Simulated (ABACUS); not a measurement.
# TiSi (Cmmm) in ABACUS: a series of runs, part 2 of 2

ABACUS 3.10.1.

## Step 3: Single point, PBE

INPUT

```
INPUT_PARAMETERS
suffix              TiSi
calculation         scf
basis_type          lcao
pseudo_dir          ./
orbital_dir         ./
symmetry            1
dft_functional      pbe
ecutwfc             100
pseudo_rcut         7
nspin               1
nbands              12
ks_solver           genelpa
smearing_method     fd
smearing_sigma      0.00367493
scf_thr             1e-07
scf_nmax            100
mixing_type         broyden
mixing_beta         0.7
cal_force           1
cal_stress          1
out_mul             1
```

STRU

```
ATOMIC_SPECIES
Ti 47.8670 Ti_ONCV_PBE-1.2.upf
Si 28.0850 Si_ONCV_PBE-1.2.upf

NUMERICAL_ORBITAL
Ti_confined-atom_7au_3s2p2d1f.orb
Si_confined-atom_7au_2s2p1d.orb

LATTICE_CONSTANT
1.8897261246

LATTICE_VECTORS
1.8161780000 -2.1176240000 0.0000000000
1.8161780000 2.1176240000 0.0000000000
0.0000000000 0.0000000000 3.8039340000

ATOMIC_POSITIONS
Direct

Ti
0.0
1
0.5000000000 0.5000000000 0.0000000000 1 1 1

Si
0.0
1
0.0000000000 0.0000000000 0.5000000000 1 1 1
```

KPT

```
K_POINTS
0
Gamma
10 10 7 0 0 0
```

Potentials or basis: SG15 ONCV 1.2 PBE, DZP LCAO (the cutoffs set its grid).

Started as:

```console
> OMP_NUM_THREADS=1 mpirun -np 4 abacus > log
```

running log:

```text
ABACUS v3.10.1

               Atomic-orbital Based Ab-initio Computation at UStc

 ------------------------------------------------------------------------------------

 READING GENERAL INFORMATION
                           global_out_dir = OUT.TiSi/
                           global_in_card = INPUT
                               pseudo_dir = ./
                              orbital_dir = ./
                                    DSIZE = 4
                                    GSIZE = 1

 READING UNITCELL INFORMATION
                                    ntype = 2
                  lattice constant (Bohr) = 1.88973
              lattice constant (Angstrom) = 1

 READING ATOM TYPE 1
                               atom label = Ti
                      L=0, number of zeta = 3
                      L=1, number of zeta = 2
                      L=2, number of zeta = 2
                      L=3, number of zeta = 1
             number of atom for this type = 1

 READING ATOM TYPE 2
                               atom label = Si
                      L=0, number of zeta = 2
                      L=1, number of zeta = 2
                      L=2, number of zeta = 1
             number of atom for this type = 1

                        TOTAL ATOM NUMBER = 2
DIRECT COORDINATES
    atom                   x                   y                   z     mag                  vx                  vy                  vz
taud_Ti1            0.5000000000        0.5000000000        0.0000000000  0.0000        0.0000000000        0.0000000000        0.0000000000
taud_Si1            0.0000000000        0.0000000000        0.5000000000  0.0000        0.0000000000        0.0000000000        0.0000000000

                          Volume (Bohr^3) = 197.454
                             Volume (A^3) = 29.2597

 Lattice vectors: (Cartesian coordinate: in unit of a_0)
             +1.81618            -2.11762                  +0
             +1.81618            +2.11762                  +0
                   +0                  +0            +3.80393
 Reciprocal vectors: (Cartesian coordinate: in unit of 2 pi/a_0)
            +0.275303           -0.236114                  +0
            +0.275303           +0.236114                  -0
                   -0                  -0           +0.262886
 The esolver type has been set to : ksdft_lcao

                PAO radial cut off (Bohr) = 7

 Read in pseudopotential file is Ti_ONCV_PBE-1.2.upf
                     pseudopotential type = NC
          exchange-correlation functional = PBE
                 nonlocal core correction = 0
                        valence electrons = 12
                                     lmax = 2
                           number of zeta = 0
                     number of projectors = 6
                           L of projector = 0
[... 5 lines left out ...]
                PAO radial cut off (Bohr) = 7

 Read in pseudopotential file is Si_ONCV_PBE-1.2.upf
                     pseudopotential type = NC
          exchange-correlation functional = PBE
                 nonlocal core correction = 0
                        valence electrons = 4
                                     lmax = 1
                           number of zeta = 0
                     number of projectors = 4
                           L of projector = 0
                           L of projector = 0
                           L of projector = 1
                           L of projector = 1
     initial pseudo atomic orbital number = 0

 SETUP THE ELECTRONS NUMBER
            electron number of element Ti = 12
      total electron number of element Ti = 12
            electron number of element Si = 4
      total electron number of element Si = 4
            AUTOSET number of electrons:  = 16
                           occupied bands = 8
[... 158 lines left out ...]
     PROC   COLUMNS(POT)             PW
        1             66           1110
        2             66           1110
        3             67           1109
        4             66           1108
 --------------- sum -------------------
        4            265           4437

 SET NONLOCAL PSEUDOPOTENTIAL PROJECTORS
 SET NONLOCAL PSEUDOPOTENTIAL PROJECTORS
 max number of nonlocal projetors among all species is 6

 -------------------------------------------
 SELF-CONSISTENT
 -------------------------------------------

 SETUP SEARCHING RADIUS FOR PROGRAM TO SEARCH ADJACENT ATOMS
                  longest orb rcut (Bohr) = 7
   longest nonlocal projector rcut (Bohr) = 3.64
                     search radius (Bohr) = 21.3
              searching radius is (Bohr)) = 21.3
         searching radius unit is (Bohr)) = 1.89
                         PeriodicBoundary = 1
                        Radius(unit:lat0) = 11.3
                                   glayer = [ 6, 6, 4 ]
                             glayer_minus = [ 5, 5, 3 ]

Find the coordinate range of the input atom(unit:lat0).
                                  min_tau = [ -18.2, -21.2, -11.4 ]
                                  max_tau = [ 20, 21.2, 13.3 ]
                                BoxNumber = [ 11, 11, 7 ]

 SETUP EXTENDED REAL SPACE GRID FOR GRID INTEGRATION
                          real space grid = [ 36, 36, 45 ]
                 big cell numbers in grid = [ 9, 9, 15 ]
             meshcell numbers in big cell = [ 4, 4, 3 ]
                        extended fft grid = [ 13, 13, 15 ]
                dimension of extened grid = [ 36, 36, 46 ]
                            UnitCellTotal = 100
              Atom number in sub-FFT-grid = 2
    Local orbitals number in sub-FFT-grid = 39
                                ParaV.nnr = 55402
                                 init_chg = atomic

 LCAO ALGORITHM --------------- ION=   1  ELEC=   1--------------------------------

 Density error is 0.0702589268542
----------------------------------------------------------
     Energy           Rydberg                 eV
----------------------------------------------------------
 E_KohnSham     -123.3110916780      -1677.7334734216
 E_Harris       -125.6654993554      -1709.7668332490
 E_Fermi        1.0251223038         13.9475044782
----------------------------------------------------------
[... 80 lines left out ...]
 Density error is 2.25780596844e-08
----------------------------------------------------------
     Energy           Rydberg                 eV
----------------------------------------------------------
 E_KohnSham     -123.3383734643      -1678.1046611664
 E_KS(sigma->0) -123.3380564056      -1678.1003473612
 E_Harris       -123.3383742976      -1678.1046725044
 E_band         -9.3254563260        -126.8793424837
 E_one_elec     -45.3945649132       -617.6247410501
 E_Hartree      29.0454344061        395.1834088080
 E_xc           -16.9132671471       -230.1168049969
 E_Ewald        -90.0753416926       -1225.5378963169
 E_entropy(-TS) -0.0006341174        -0.0086276104
 E_descf        0.0000000000         0.0000000000
 E_exx          0.0000000000         0.0000000000
 E_Fermi        0.9892473423         13.4594005864
----------------------------------------------------------

 charge density convergence is achieved
 final etot is -1678.1046612 eV
 EFERMI = 13.459400586 eV

 STATE ENERGY(eV) AND OCCUPATIONS    NSPIN == 1
 1/124 kpoint (Cartesian) = 0.0000 0.0000 0.0000 (829 pws)
       1       -43.2304     0.00285714
       2       -19.6474     0.00285714
       3       -19.2228     0.00285714
       4       -19.1101     0.00285714
       5        1.75418     0.00285714
       6        11.1004     0.00285714
       7        11.8061     0.00285714
       8        12.3809     0.00285714
       9        15.1327    8.34998e-18
      10        15.8229    8.44146e-24
      11        16.4005    8.12670e-29
      12        18.6724    1.50218e-48
[... 57 lines left out ...]
 6/124 kpoint (Cartesian) = 0.13765 -0.11806 0.0000 (797 pws)
       1       -43.1607     0.00571429
       2       -19.7208     0.00571429
       3       -19.5760     0.00571429
       4       -19.1272     0.00571429
       5        5.83322     0.00571429
       6        7.16273     0.00571429
       7        10.6346     0.00571429
       8        12.6604     0.00571429
       9        15.1917    5.12995e-18
      10        15.8479    1.02505e-23
      11        17.7202    5.59483e-40
      12        18.2646    1.04499e-44

[... levels at 118 further k points ...]

 correction force for each atom along direction 1 is 2.53712e-14
 correction force for each atom along direction 2 is 8.34265e-16
 correction force for each atom along direction 3 is -5.96896e-15
------------------------------------------------------------------------------------------
 TOTAL-FORCE (eV/Angstrom)
------------------------------------------------------------------------------------------
                       Ti1         0.0000000000         0.0000000000         0.0000000000
                       Si1         0.0000000000         0.0000000000         0.0000000000
------------------------------------------------------------------------------------------

----------------------------------------------------------------
 TOTAL-STRESS (KBAR)
----------------------------------------------------------------
        13.8027992778         0.0000000000         0.0000000000
         0.0000000000        17.2666691674         0.0000000000
         0.0000000000         0.0000000000        25.4977139981
----------------------------------------------------------------
 TOTAL-PRESSURE: 18.855727 KBAR

 --------------------------------------------
 !FINAL_ETOT_IS -1678.1046611664271495 eV
 --------------------------------------------
```

What came out:

| Property | Result |
| --- | --- |
| Free energy | -1678.1047 eV |
| Pressure | 1.9 GPa |
| Band gap on the k mesh | none (metal or under the smearing width) |
| Mulliken charges | Ti +0.41; Si -0.41 e |

Stress tensor (GPa, compression positive):
```
1.38 0.00 0.00
0.00 1.73 0.00
0.00 0.00 2.55
```

Levels at points of the mesh, in eV from the Fermi level:
```tsv
k point	band 4	band 5	band 6	band 7	band 8	band 9	band 10	band 11	band 12
(0.00, 0.00, 0.00)	-32.57	-11.71	-2.36	-1.65	-1.08	1.67	2.36	2.94	5.21
(0.50, 0.00, 0.00)	-32.59	-7.63	-6.30	-2.82	-0.80	1.73	2.39	4.26	4.81
(0.50, 0.50, 0.00)	-32.97	-5.79	-3.72	-1.48	-1.25	-0.83	-0.29	2.87	3.16
```

Caveat: the atomic orbitals were generated for these runs and aren't a published set; Mulliken charges move with the basis; the basis of atomic orbitals isn't converged, which shifts pressures, moduli and gaps.
